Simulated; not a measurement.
BaFeO3:

```xyz
5
Lattice="4.0200 0.0000 0.0000 0.0000 4.0200 0.0000 0.0000 0.0000 4.0200" Properties=species:S:1:pos:R:3 pbc="T T T"
Ba    0.0000    0.0000    0.0000
Fe    2.0100    2.0100    2.0100
O     2.0100    0.0000    2.0100
O     0.0000    2.0100    2.0100
O     2.0100    2.0100    0.0000
```

| Property | Result |
| --- | --- |
| Program | unnamed code |
| Task | relaxation of cell and atoms |
| Functional | PBEsol |
| Dispersion | D4 |
| Potentials or basis | built-in PAW |
| Cutoff | 420 eV (not typed: the program's choice for these potentials) |
| k mesh | 7 × 7 × 7 |
| Occupations | fermi-dirac, width 0.05 eV |
| Spin | collinear spin, ferromagnetic start |
| Starting moments | [0.0, 3.0, 0.0, 0.0, 0.0] μB |

At the start: volume 12.99 Å³/atom.

Question: How do energy, volume and symmetry change on relaxing?

Answer: It ends after 7 steps and the volume is 11.67 Å³/atom (-10.2 %); space group Pm-3m (No. 221, to 0.05 Å); moment 3.69 μB per cell.

Step by step:
| step | energy change (eV) | largest force (eV/Å) | volume (Å³) |
| --- | --- | --- | --- |
| 1 | 0.0000 | 0.0000 | 64.96 |
| 2 | -0.3142 | 0.0000 | 59.39 |
| 3 | -0.3231 | 0.0000 | 58.50 |
| 4 | -0.3229 | 0.0000 | 58.56 |
| 5 | -0.3076 | 0.0000 | 58.56 |
| 6 | -0.3087 | 0.0000 | 58.37 |
| 7 | -0.3080 | 0.0000 | 58.37 |

Final structure:
```xyz
5
Lattice="3.8791 0.0000 0.0000 0.0000 3.8791 0.0000 0.0000 0.0000 3.8791" Properties=species:S:1:pos:R:3 pbc="T T T"
Ba    0.0000    0.0000    0.0000
Fe    1.9395    1.9395    1.9395
O     1.9395    0.0000    1.9395
O     0.0000    1.9395    1.9395
O     1.9395    1.9395    0.0000
```

Caveat: the plane-wave basis is chosen anew once the cell has moved, so the energies of steps on either side of that aren't comparable; the pressure holds a Pulay correction of +0.7 GPa for the finite cutoff; the volume moved by -10 % from the deposited cell, more than functionals usually miss; a cell with one magnetic atom can't hold antiferromagnetic order, which such compounds often take; the PAW data sets come from PBE, with cores solved anew for the run's functional, which leaves a small shift of forces and pressure.

Cost: the PBEsol+D4 cell relaxation behind this (5 atoms in its input) took 8.8 s on 2 threads of AMD EPYC 9R45 (Zen 5), with a peak memory of 0.47 GiB. Command: `dft run input.yaml --threads 2 --pin off --max-ram 5632MiB --backend cpu --events-out ev --progress --plain --runs-dir out`. The host was shared with other jobs. The program was a development build.
